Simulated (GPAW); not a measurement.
Input of a GPAW 26.7.0 run:

File run.py:

```python
from ase import Atoms
from ase.dft.bandgap import bandgap
from ase.io import write
from ase.units import GPa
from gpaw import GPAW, PW

atoms = Atoms(['Te', 'Te', 'Pd'],
              cell=[[4.0365, 0.0, 0.0],
                    [-2.01825, 3.4957115424, 0.0],
                    [0.0, 0.0, 5.1262]],
              scaled_positions=[[0.6666666667, 0.3333333333, 0.75],
                                [0.3333333333, 0.6666666667, 0.25],
                                [0.0, 0.0, 0.0]],
              pbc=True)

calc = GPAW(mode=PW(600),
            xc='LDA',
            kpts={'size': (6, 6, 4), 'gamma': True},
            occupations={'name': 'fermi-dirac', 'width': 0.05},
            nbands=26,
            convergence={'density': 1e-05, 'energy': 1e-05},
            maxiter=150,
            txt='gpaw.txt')
atoms.calc = calc
energy = atoms.get_potential_energy()
forces = atoms.get_forces()
stress = atoms.get_stress()
calc.write('gs.gpw')
write('result.traj', atoms)
print(f'Energy: {energy:.6f} eV')
print('Forces (eV/A):')
print(forces.round(4))
print('Stress (GPa):', (stress / GPa).round(3))
print('Fermi level:', round(calc.get_fermi_level(), 4), 'eV')
print(f'Gap: {bandgap(calc)[0]:.4f} eV, direct: {bandgap(calc, direct=True)[0]:.4f} eV')

path = atoms.cell.bandpath('GMKGALHA,LM,KH', npoints=100, eps=1e-4)
bs_calc = calc.fixed_density(kpts=path, symmetry='off', nbands=42,
                             convergence={'bands': 'CBM+6.0', 'eigenstates': 1e-6}, txt='bands.txt')
bs = bs_calc.band_structure()
bs.write('bs.json')
print(f'Gap on the path: {bandgap(bs_calc)[0]:.4f} eV')
```

Potentials or basis: the program's PAW data sets (release 1.2.1) made for this functional, pw.

Launch:

```console
$ OMP_NUM_THREADS=1 python run.py
```

(1) What does it give for the pressure?

(2) What does it give for the band gap along the path?

(3) Estimate the largest force.

## Answers

(1) -0.5 GPa.

(2) none (metal or under the smearing width).

(3) 0.514 eV/Å.

Caveat: spin-orbit coupling is left out, which moves the levels of the heavy elements; the cell's inner coordinates are idealised or old, which leaves forces on the atoms.

Time and hardware: the LDA band structure behind this (3 atoms in its input) took 4.1 min on one thread of Intel Xeon at 2.5 GHz (Skylake/Cascade Lake). The host was shared with other jobs, which can slow a run.
